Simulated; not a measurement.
# RbYbO₂, settings compared

The command:

```bash
dft run input.yaml --threads 1 --pin off --max-ram 2560MiB --backend cpu --events-out ev --progress --plain --runs-dir out
```

input.yaml:

```yaml
crystal:
  lattice:
    - [1.712136, 2.965501, 0.0]
    - [-1.712136, 2.965501, 0.0]
    - [0.0, -1.977, 6.440173]
  atoms:
    - { symbol: Rb, position: [0.0, 0.0, 0.0] }
    - { symbol: O, position: [0.223, 0.223, 0.669] }
    - { symbol: O, position: [0.777, 0.777, 0.331] }
    - { symbol: Yb, position: [0.5, 0.5, 0.5] }
  symmetry: { tolerance: 0.0003 }
kpoints:
  mp_grid: { grid: [6, 6, 6], shift: [0, 0, 0] }
magnetization:
  spin_polarized: false
scf:
  occupations: { method: fermi_dirac }
hamiltonian:
  pseudopotentials: { kind: paw }
  xc: pbe
basis:
  ecutwfc: 420
output:
  forces: true
  stress: true
  eigenvalues: true
  write_density: true
  write_potential: true
  elf: true
  volumetric_format: npy
```

Origin of the cell: a database entry, scaled a little.

The smearing width isn't typed, so it takes its default of 0.1 eV.

Output of this run (shortened):

```
SCF iter   1: F=—  HF=-18201.454760 eV  Δρ=1.98e-3  dr2=1.48e-3
SCF iter   2: F=—  HF=-18201.455324 eV  Δρ=1.03e-3  dr2=8.22e-4
SCF iter   3: F=—  HF=-18201.455232 eV  Δρ=6.92e-4  dr2=1.10e-4
SCF iter   4: F=—  HF=-18201.455305 eV  Δρ=1.18e-3  dr2=6.43e-4  recentre
SCF iter   5: F=—  HF=-18201.455161 eV  Δρ=5.94e-4  dr2=2.26e-4
[… 2 lines left out …]
SCF iter   8: F=—  HF=-18201.455129 eV  Δρ=1.14e-4  dr2=7.33e-6
SCF iter   9: F=—  HF=-18201.455100 eV  Δρ=4.74e-5  dr2=1.28e-6
SCF iter  10: F=—  HF=-18201.455100 eV  Δρ=1.41e-5  dr2=9.37e-8
SCF iter  11: F=—  HF=-18201.455100 eV  Δρ=1.75e-5  dr2=1.98e-7
SCF iter  12: F=-18201.455100 eV  HF=-18201.455100 eV  Δρ=8.21e-6  dr2=4.37e-8
SCF 1 converged in 12 iterations: F = -18201.455100 eV  dr2 = 4.37e-8
SCF converged after 12 iterations
Free energy (F): -18201.455100 eV
Harris-Foulkes:  -18201.455100 eV  (|F-HF|=5.14e-8)
Internal energy: -18201.224953 eV  (E = F + TS)
E sigma→0 (E₀):  -18201.340026 eV
Entropy (-TS):   -0.230147 eV (-57.537 meV/atom)
Fermi energy:    10.531443 eV
--- Per-component energies (eV) ---
  E_band       = 15.994094
  E_kinetic    = 917.157287
  E_local      = -8458.661387  (includes V_loc(G=0)·N_el)
  E_nonlocal   = 780.142978
  E_hartree    = 3637.668142
  E_xc         = -452.461835
  E_vxc        = -543.067652  (∫ρ·V_xc dr)
  E_paw        = -10265.150483  (= ΣΔE_a)
  E_vpaw       = 45.062591  (= ΣTr[D̂ρ^β])
  E_aug_tail   = 0.004861  (compensation charges beyond the density's cutoff)
  E_ewald      = -4359.924515
  E_smearing   = -0.230147  (= −TS)
  Σ components = -18201.455100   (vs F -18201.455100, Δ=0.00e0)
--- Forces (eV/Å), atoms counted from 1 ---
  atom   1  Rb    -0.000000    -0.000000     0.000000
  atom   2  O      0.000000     0.000000     0.735791
  atom   3  O      0.000000    -0.000000    -0.735791
  atom   4  Yb    -0.000000    -0.000000     0.000000
  max |Σ_I F_I| component: 0.0 eV/Å
--- Stress (GPa, compression-positive) ---
        5.034376      -0.000000       0.000000
        0.000000       5.034376      -0.000000
        0.000000      -0.000000       4.751728
  P = ⅓ Tr σ = 4.9402 GPa (49.402 kbar)
```

The same input was run again with these changes:

1. `hamiltonian.xc` pbe → rpbe; `hamiltonian.pseudopotentials` { kind: paw } → { kind: nc }
2. `hamiltonian.xc` pbe → lda
3. `accuracy` default → high
4. `scf.algorithm` default → density_mixing

```tsv
run	end	SCF iterations	P (GPa)	max force component (eV/Å)	moment (μB)	ΔE(σ→0) (meV/atom)
base	converged	12	4.94	0.736	–	0
1	input refused	0	–	–	–	–
2	converged	12	-3.70	0.358	–	–
3	converged	14	4.94	0.736	–	0.00
4	converged	12	4.94	0.736	–	0.00
```

Energies are compared only where functional, datasets, charge and starting cell are the same.

Caveats of the base run: f shells without a U or exact exchange are poorly placed; no spin polarisation, so a magnetic state may lie lower; no spin-orbit coupling, though heavy elements are present; the k mesh is coarse if the cell is a metal.

The base run took 8.5 s of wall time on 1 CPU thread(s) of a shared host, from the program's own first density.
